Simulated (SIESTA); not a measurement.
Ti2Sn:

```
Sn Ti
1.0
     4.65300    0.00000    0.00000
    -2.32650    4.02962    0.00000
     0.00000    0.00000    5.70000
Sn Ti
2 4
Direct
  0.66667 0.33333 0.75000
  0.33333 0.66667 0.25000
  0.00000 0.00000 0.50000
  0.00000 0.00000 0.00000
  0.66667 0.33333 0.25000
  0.33333 0.66667 0.75000
```

Base run:

* Program: SIESTA 5.4.2
* Functional: LDA
* Potentials or basis: PseudoDojo 0.4 standard (LDA files)
* Basis: DZP (energy shift 0.003 Ry; two zetas on semicore shells)
* Grid cutoff: 800 Ry
* Energy shift: 0.003 Ry
* k mesh: 7 × 7 × 5
* Occupations: fermi-dirac, width 0.05 eV
* Spin: no spin polarisation

Its results: pressure -3.6 GPa.

**Question.** The run is repeated on the same cell with these changes: functional from LDA to PBEsol; potentials or basis from PseudoDojo 0.4 standard (LDA files) to PseudoDojo 0.4 standard (PBEsol files). What comes out?

**Answer.** Pressure 0.4 GPa.

Caveats: the basis of atomic orbitals isn't converged, which shifts pressures, moduli and gaps.

Wall times with 6 atoms in the input: LDA band structure, 4.3 min; PBEsol band structure, 5.1 min. They ran on one thread of Arm Neoverse V1. Launch command: `siesta Ti2Sn.fdf > Ti2Sn.out 2>&1`. The times give a sense of scale, and aren't a controlled comparison. The hosts were shared with other jobs, which can slow a run.
